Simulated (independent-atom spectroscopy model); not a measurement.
Simulated survey. Each area is atoms × Dirac-Hartree-Slater cross section × dipole angular factor (unpolarised light) × TPP-2M mean free path, with flat transmission and tabulated elemental binding energies, so there are no chemical shifts. The TPP-2M gap parameter is set to 0, which shortens the paths if the solid is an insulator. At this photon energy non-dipole terms are ignored and TPP-2M is extrapolated. Listed are full shells bound by more than 14 eV, with kinetic energy above 150 eV and area above 1 % of the strongest (a doublet is listed only if both partners pass the cuts on binding and kinetic energy, and then whole if its stronger partner passes 1 %); Auger lines and the 2s levels of N, O and F are left out, and shallow levels are bands in real solids. Conditions: photon energy 5414.7 eV, 60° between source and analyser; density 4.417 g/cm³.

Q: Every element of the compound shows at least one peak. Which elements are present, and in what ratio?

```
binding energy (eV)  relative intensity
               27.0                 2.1
               69.0                 2.1
               70.0                 1.5
               77.5                 3.3
               79.8                 2.4
              161.3                 8.0
              172.4                 4.4
              182.0                16.8
              189.0                 9.2
              227.9                 1.5
              231.1                 1.1
              232.3                 4.9
              257.0                17.7
              394.0                 6.5
              411.6                 3.5
              506.3                 4.9
              726.6                17.7
              740.5                12.7
             1003.0                34.8
             1071.0                19.0
             1211.0                17.9
             1550.0               100.0
             1596.0                53.9
             1782.0                80.6
             2520.0                29.6
             2625.0                15.9
             2866.0                15.2
```

In this model the signal per atom, relative to the largest, is 0.563 for the peak at 1550.0, 0.587 for the peak at 1003.0, 1.00 for the peak at 2520.0.

A: Cs₂MoBr₆. Assignments: 27.0 Br 4s, 69.0 Br 3d5/2, 70.0 Br 3d3/2, 77.5 Cs 4d5/2, 79.8 Cs 4d3/2, 161.3 Cs 4p3/2, 172.4 Cs 4p1/2, 182.0 Br 3p3/2, 189.0 Br 3p1/2, 227.9 Mo 3d5/2, 231.1 Mo 3d3/2, 232.3 Cs 4s, 257.0 Br 3s, 394.0 Mo 3p3/2, 411.6 Mo 3p1/2, 506.3 Mo 3s, 726.6 Cs 3d5/2, 740.5 Cs 3d3/2, 1003.0 Cs 3p3/2, 1071.0 Cs 3p1/2, 1211.0 Cs 3s, 1550.0 Br 2p3/2, 1596.0 Br 2p1/2, 1782.0 Br 2s, 2520.0 Mo 2p3/2, 2625.0 Mo 2p1/2, 2866.0 Mo 2s. Intensity over signal per atom gives Br 100.0/0.563 ≈ 180, Cs 34.8/0.587 ≈ 59, Mo 29.6/1.00 ≈ 30, in the ratio 6 : 2 : 1.
